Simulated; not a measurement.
Set up this calculation, as the native input.

```
Task                : single point
Functional          : PBE
Potentials or basis : built-in PAW
Cutoff              : 420 eV (not typed: the program's choice for these potentials)
k mesh              : 9 × 9 × 2
Occupations         : fermi-dirac, width 0.05 eV
Spin                : no spin polarisation
```

Slab: TeWSe, a slab with vacuum.

```
W Te Se
1.0
     3.43710    0.00000    0.00000
    -1.71855    2.97662    0.00000
     0.00000    0.00000   24.47413
W Te Se
2 2 2
Cartesian
  1.7186 0.9922 11.0481
  0.0000 1.9844 3.6817
  0.0000 1.9844 9.1807
  0.0000 1.9844 12.9151
  1.7186 0.9922 5.3268
  1.7186 0.9922 2.0382
```

One way to write it, as run:

input.yaml

```yaml
crystal:
  lattice:
    - [3.4371045374, 0.0, 0.0]
    - [-1.7185522687, 2.9766198449, 0.0]
    - [0.0, 0.0, 24.474129]
  atoms:
    - { symbol: W, position: [0.6666666667, 0.3333333333, 0.451419] }
    - { symbol: W, position: [0.3333333333, 0.6666666667, 0.150433] }
    - { symbol: Te, position: [0.3333333333, 0.6666666667, 0.375117] }
    - { symbol: Te, position: [0.3333333333, 0.6666666667, 0.527705] }
    - { symbol: Se, position: [0.6666666667, 0.3333333333, 0.217649] }
    - { symbol: Se, position: [0.6666666667, 0.3333333333, 0.083281] }
hamiltonian:
  xc: pbe
  pseudopotentials: { kind: paw }
kpoints:
  mp_grid: { grid: [9, 9, 2] }
scf:
  occupations: { method: fermi_dirac, width: 0.05 }
output:
  forces: true
  stress: true
  eigenvalues: true
  write_density: true
  write_potential: true
  elf: true
  volumetric_format: npy
```

Potentials or basis: built-in PAW.

Command:

```bash
$ dft run input.yaml --threads 2 --pin off --max-ram 5120MiB --backend cpu --events-out ev --progress --plain --runs-dir out
```

It gave:

The largest force is 0.120 eV/Å and the band gap on the k mesh is 0.56 eV, direct.

Caveat: odd divisions of the mesh miss points on the zone boundary, where band edges often lie, so the gap on the mesh can be too wide; spin-orbit coupling is left out, which moves the levels of the heavy elements.

Wall time 22 s on 2 threads of Arm Neoverse V1, on a shared host, peak memory 0.65 GiB.
